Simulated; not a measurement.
Orbital-resolved density of states of AgBiSe2

```yaml
crystal:
  lattice:
    - [2.08232, 1.20223, 6.59751]
    - [-2.08232, 1.20223, 6.59751]
    - [0.00000, -2.40445, 6.59751]
  atoms:
    - { symbol: Ag, position: [0.00000, 0.00000, 0.00000] }
    - { symbol: Bi, position: [0.50000, 0.50000, 0.50000] }
    - { symbol: Se, position: [0.74000, 0.74000, 0.74000] }
    - { symbol: Se, position: [0.26000, 0.26000, 0.26000] }
```

Atom numbers follow the list: Ag1, Bi2, Se3, Se4.

The cell is COD entry 9011022, as deposited and not checked against the literature; nothing was relaxed.

Spin–orbit coupling is left out, though it moves levels of the heavy atoms by tenths of an eV or more.

All numbers below come from DFT, PBE, all-electron LAPW, scalar-relativistic.

Settings: a Γ-centred 7×7×7 k mesh, Fermi–Dirac smearing of 0.02 eV, basis error target 1 meV/atom, no spin polarisation.

States per eV for one atom of each kind, in 0.4 eV bins named by their centres, from the valence-band top, projected on a minimal set of Löwdin-orthogonalised atomic shells; orbitals are real harmonics on the Cartesian axes, equal curves share a column, and empty bins are left out, as is all above 7.3 eV, near the top of the computed bands.

Ag1 4d:

```
# E all dz2 dxz=dyz dx2-y2=dxy
-13.4 0.01 0.00 0.00 0.00
-13.0 0.03 0.00 0.01 0.00
-12.6 0.09 0.00 0.03 0.02
-10.6 0.02 0.00 0.00 0.00
-10.2 0.01 0.00 0.00 0.00
-5.4 0.19 0.01 0.07 0.01
-5.0 1.05 0.12 0.21 0.26
-4.6 3.99 0.40 0.91 0.89
-4.2 3.36 0.55 0.80 0.61
-3.8 5.56 1.12 1.16 1.05
-3.4 4.64 1.75 0.59 0.86
-3.0 2.00 0.62 0.27 0.43
-2.6 1.00 0.17 0.17 0.24
-2.2 0.67 0.12 0.11 0.16
-1.8 0.58 0.06 0.14 0.12
-1.4 0.39 0.02 0.12 0.07
-1.0 0.53 0.02 0.17 0.09
-0.6 0.45 0.02 0.13 0.08
-0.2 0.09 0.00 0.03 0.02
1.0 0.03 0.00 0.01 0.01
1.4 0.03 0.00 0.01 0.01
1.8 0.04 0.00 0.01 0.01
2.2 0.08 0.00 0.02 0.02
2.6 0.08 0.00 0.02 0.02
3.0 0.03 0.00 0.01 0.01
4.6 0.01 0.00 0.00 0.00
```

Bi2 6p:

```
# E all pz px=py
-13.8 0.04 0.00 0.02
-13.4 0.08 0.00 0.04
-13.0 0.22 0.08 0.07
-12.6 0.28 0.14 0.07
-5.4 0.35 0.17 0.09
-5.0 0.80 0.31 0.24
-4.6 0.60 0.15 0.23
-4.2 0.22 0.03 0.09
-3.8 0.16 0.03 0.07
-3.4 0.27 0.06 0.11
-3.0 0.57 0.19 0.19
-2.6 0.54 0.22 0.16
-2.2 0.50 0.20 0.15
-1.8 0.55 0.17 0.19
-1.4 0.30 0.08 0.11
-1.0 0.34 0.10 0.12
-0.6 0.20 0.06 0.07
-0.2 0.03 0.01 0.01
0.6 0.21 0.08 0.07
1.0 1.35 0.38 0.48
1.4 1.09 0.42 0.34
1.8 1.32 0.28 0.52
2.2 2.00 0.55 0.72
2.6 1.47 0.57 0.45
3.0 0.44 0.27 0.09
3.4 0.01 0.01 0.00
4.2 0.02 0.01 0.01
4.6 0.17 0.05 0.06
5.0 0.10 0.04 0.03
5.4 0.15 0.09 0.03
5.8 0.09 0.06 0.01
6.2 0.01 0.01 0.00
6.6 0.03 0.01 0.01
7.0 0.05 0.02 0.01
```

Se3 4p:

```
# E all pz px=py
-13.8 0.01 0.01 0.00
-13.4 0.02 0.01 0.00
-13.0 0.02 0.01 0.01
-12.6 0.01 0.00 0.00
-11.0 0.02 0.00 0.01
-10.6 0.13 0.02 0.05
-10.2 0.08 0.05 0.01
-9.8 0.02 0.02 0.00
-5.4 0.36 0.06 0.15
-5.0 0.93 0.32 0.31
-4.6 1.23 0.45 0.39
-4.2 0.72 0.25 0.24
-3.8 0.63 0.18 0.22
-3.4 0.52 0.16 0.18
-3.0 0.96 0.34 0.31
-2.6 0.87 0.27 0.30
-2.2 0.93 0.32 0.30
-1.8 1.13 0.36 0.38
-1.4 0.68 0.24 0.22
-1.0 1.02 0.32 0.35
-0.6 0.96 0.27 0.34
-0.2 0.21 0.07 0.07
0.6 0.03 0.02 0.01
1.0 0.29 0.16 0.06
1.4 0.29 0.14 0.07
1.8 0.36 0.11 0.12
2.2 0.66 0.23 0.22
2.6 0.59 0.22 0.19
3.0 0.19 0.06 0.07
4.2 0.04 0.02 0.01
4.6 0.27 0.07 0.10
5.0 0.16 0.03 0.06
5.4 0.18 0.04 0.07
5.8 0.09 0.01 0.04
6.2 0.01 0.01 0.00
6.6 0.03 0.01 0.01
7.0 0.04 0.02 0.01
```

Ag1 5s:

```
# E all
-13.8 0.08
-13.4 0.06
-13.0 0.11
-12.6 0.06
-10.6 0.01
-10.2 0.02
-5.4 0.08
-5.0 0.16
-4.6 0.17
-4.2 0.11
-3.8 0.07
-3.4 0.16
-3.0 0.14
-2.6 0.05
-2.2 0.04
-1.8 0.05
-1.4 0.03
-1.0 0.04
-0.6 0.02
0.6 0.05
1.0 0.28
1.4 0.22
1.8 0.05
2.2 0.08
2.6 0.06
3.0 0.02
4.2 0.15
4.6 0.83
5.0 0.49
5.4 0.52
5.8 0.25
6.2 0.04
6.6 0.05
7.0 0.07
```

Bi2 6s:

```
# E all
-13.8 0.23
-13.4 0.24
-13.0 0.23
-12.6 0.10
-11.0 0.29
-10.6 1.98
-10.2 1.02
-9.8 0.24
-5.0 0.01
-4.6 0.05
-4.2 0.09
-3.8 0.03
-3.4 0.01
-3.0 0.02
-2.6 0.03
-2.2 0.04
-1.8 0.05
-1.4 0.03
-1.0 0.06
-0.6 0.10
-0.2 0.03
1.0 0.01
2.2 0.01
4.6 0.01
```

Se3 4s:

```
# E all
-13.8 0.27
-13.4 0.40
-13.0 1.12
-12.6 2.13
-11.0 0.01
-10.6 0.18
-10.2 0.20
-9.8 0.07
-5.4 0.01
-5.0 0.01
-4.6 0.02
-4.2 0.02
-3.8 0.02
-3.4 0.03
-3.0 0.03
-2.6 0.03
-2.2 0.03
-1.8 0.04
-1.4 0.02
-1.0 0.02
-0.6 0.02
0.6 0.01
1.0 0.07
1.4 0.04
1.8 0.02
2.2 0.03
2.6 0.01
4.2 0.01
4.6 0.03
5.0 0.01
5.4 0.01
```

Time and hardware: the run behind this (4 atoms in its input) took 3.3 min (wall time) on one thread (processor not recorded). Command: `dft run input.yaml --threads 1 --pin off --max-ram 3072MiB --backend cpu --events-out ev --progress --plain --runs-dir out`. The program was a development build.
